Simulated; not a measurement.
An input (plane waves, PAW) for ReB2 that has something wrong with it:

```yaml
crystal:
  lattice:
    - [2.909103410699, -2.886734371859e-11, 0.0]
    - [-1.454551705324, 2.519357455916, 0.0]
    - [0.0, 0.0, 7.4970581277]
  atoms:
    - { symbol: Re, position: [0.3333333333333, 0.6666666666667, 0.25], spin: 2.0 }
    - { symbol: Re, position: [0.6666666666667, 0.3333333333333, 0.75] }
    - { symbol: B, position: [0.3333333333333, 0.6666666666667, 0.54743257] }
    - { symbol: B, position: [0.6666666666667, 0.3333333333333, 0.04743257] }
    - { symbol: B, position: [0.3333333333333, 0.6666666666667, 0.95256743] }
    - { symbol: B, position: [0.6666666666667, 0.3333333333333, 0.45256743] }
basis:
  ecutwfc: 420
  ecutrho_ratio: 4
kpoints:
  mp_grid: { grid: [12, 12, 4] }
hamiltonian:
  xc: pbe
scf:
  occupations: { method: gaussian, width: 0.05 }
  max_iter: 50
output:
  forces: true
  stress: true
```

Launched as:
```sh
dft run input.yaml --threads 4 --pin off --max-ram 7168MiB --backend cpu --events-out ev --progress --plain --runs-dir out
```

Q: What is wrong with it?

A: A moment without spin polarisation. Against the sound input: magnetization: {"noncollinear": true, "spin_orbit": true} → null; crystal.atoms[0].spin: 2.0 (the cap on iterations is only a precaution).

What the program printed:

```
Error: inconsistent input (magnetization.spin_polarized): false but per-atom `spin:`, `per_species`, `initial_magnetization`, `magnetic_field`, or `spin_locking` is set
```

The input was refused before any iteration. Run time: 0.02 s on 4 threads of Arm Neoverse V1 (shared host), peak memory 0.03 GiB. The run before the change (PBE with spin–orbit coupling, 420 eV, 12×12×4 mesh) gave:

| run | P (GPa) | gap on the mesh (eV) | cell moment (μB) | largest force component (eV/Å) |
| --- | --- | --- | --- | --- |
| sound | 0.0 | metal | 0.00 (no moment typed) | 0.000 |

The chain of runs began from a cell as deposited in COD, expanded in volume.
